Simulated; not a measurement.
# Cs$_{3}$AlF$_{6}$: reading a single point

```
CELL_PARAMETERS angstrom
0.00000 4.65653 4.65653
4.65653 0.00000 4.65653
4.65653 4.65653 0.00000
ATOMIC_POSITIONS crystal
Cs 0.25000 0.25000 0.25000
Cs 0.75000 0.75000 0.75000
Cs 0.00000 0.00000 0.00000
Al 0.50000 0.50000 0.50000
F 0.30760 0.69240 0.30760
F 0.30760 0.69240 0.69240
F 0.69240 0.30760 0.69240
F 0.69240 0.30760 0.30760
F 0.30760 0.30760 0.69240
F 0.69240 0.69240 0.30760
```

Single point with PBE, no spin polarisation. Cutoff 420 eV, PAW datasets, 5×5×5 Γ-centred k mesh, fermi-dirac filling (width 0.1 eV).

(1) Which atom feels the largest force, and which way?

(2) Which element gives electrons and which takes them?

(3) Is there a gap, and of what kind?

(4) What is the character of the valence top and the conduction bottom?

(5) Is the cell too large or too small?

Origin: a database entry at a rescaled volume.

## Answers

(1) The largest is on F6 (and as large on other atoms): 0.99 eV/Å, components (0.99, 0.00, 0.00). It makes 180° with the line to a nearest neighbour, Al4 at 1.79 Å, pointing away from it.

(2) Bader charges in e: Cs +0.91, Al +2.60, F -0.89. In the mean Al gives up most and F takes most.

(3) The gap is 6.33 eV, direct at the points sampled. A semilocal functional usually gives too small a gap.

(4) Within 0.7 eV of the edges, the states project mainly on F p (97 %) below the gap and on Cs s (79 %) above it.

(5) The pressure is 3.0 GPa (compression positive), so with the atoms held at these fractions the cell would first expand; the forces are large, so a full relaxation may end otherwise.

Time and hardware: the run behind this (10 atoms in its input) needed 40 s on one thread (processor not recorded). The program was a development build.
